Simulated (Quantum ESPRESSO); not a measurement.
The system is Zr.

```
Zr
1.0
    -1.81000    1.81000    1.81000
     1.81000   -1.81000    1.81000
     1.81000    1.81000   -1.81000
Zr
1
Direct
  0.00000 0.00000 0.00000
```

This isn't the form of Zr at room conditions, which is hcp.

| Quantity | Value |
| --- | --- |
| Program | Quantum ESPRESSO 7.5 |
| Task | phonon dispersion |
| Functional | LDA |
| Potentials or basis | GBRV 1.5 LDA |
| Cutoff | 612 eV |
| Density cutoff | 4898 eV |
| k mesh | 10 × 10 × 10 |
| Occupations | cold, width 0.2 eV |
| Spin | no spin polarisation |
| Form of the LDA correlation | PZ81 |
| Mixing beta | 0.5 |
| Most SCF iterations | 120 |
| SCF threshold | 2e-10 Ry |
| q mesh | 2 × 2 × 2 |

The cell and the atoms were relaxed first, to 21.02 Å³/atom (a = 3.011 Å, b = 3.011 Å, c = 3.011 Å, α = 109.47°, β = 109.47°, γ = 109.47°), and the response was taken there.

Is this structure dynamically stable at this level, and how far does the spectrum reach?

No: the interpolated spectrum has imaginary modes, down to 45i cm⁻¹ near q = (0.03, 0.03, 0.47). The highest frequency is 195 cm⁻¹.

Phonon frequencies at the corners of the path (cm⁻¹, interpolated; i marks imaginary ones):
```csv
point,frequencies
Γ,0 0 0
H,195 195 195
N,45i 107 111
P,38 38 38
```

Phonon states per cell in windows of 20 cm⁻¹ (negative: imaginary):
```
from (cm⁻¹)  total
        -60   0.01
        -40   0.18
        -20   0.18
          0   0.10
         20   0.10
         40   0.20
         60   0.31
         80   0.52
        100   0.62
        120   0.35
        140   0.23
        160   0.15
        180   0.05
```

A q mesh this small can miss soft modes between its points.

Caveat: some modes are imaginary; the q mesh is small, so phonon branches between its points and thermal values are rough.

The Quantum ESPRESSO run behind this took 4.2 min (wall time) on one thread of Arm Neoverse V1. The host was shared with other jobs.
